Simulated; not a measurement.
# Co2As: equation of state with PBEsol

The system is Co2As.

```
CELL_PARAMETERS angstrom
3.91560 0.00000 0.00000
-1.95780 3.39101 0.00000
0.00000 0.00000 2.76050
ATOMIC_POSITIONS crystal
As 0.00000 0.00000 0.50000
Co 0.33333 0.66667 0.50000
Co 0.66667 0.33333 0.00000
```

The cell comes from a database or a generator and needn't be the stable form of this composition.

```json
{"Program": "unnamed code", "Task": "equation of state", "Functional": "PBEsol", "Potentials or basis": "all-electron LAPW, scalar-relativistic", "Basis error allowed": "0.002 eV/atom", "k mesh": "8 × 8 × 10", "Occupations": "fermi-dirac, width 0.05 eV", "Spin": "collinear spin, ferromagnetic start", "Starting moments": "[0.0, 2.0, 2.0] μB"}
```

```json
{"Equilibrium volume": "11.63 Å³/atom", "Bulk modulus at fixed shape and positions": "199 GPa", "Pressure derivative of the bulk modulus": "4.9 (rough: it moves with the points fitted)"}
```

Energy against volume, from the lowest point:
```csv
volume (Å³/atom),energy (meV/atom)
11.485,0.79
11.729,0.00
11.973,5.38
12.218,16.10
12.462,31.53
12.707,51.16
12.951,74.52
```

All runs of the series together: 4.9 min on 4 threads of AMD EPYC 7R43 64-Core Processor (Zen 3), with other jobs on the host.

Caveat: the cell was scaled at fixed shape and fractional positions, which overstates the stiffness of a crystal with free parameters, most of all of layers and chains.
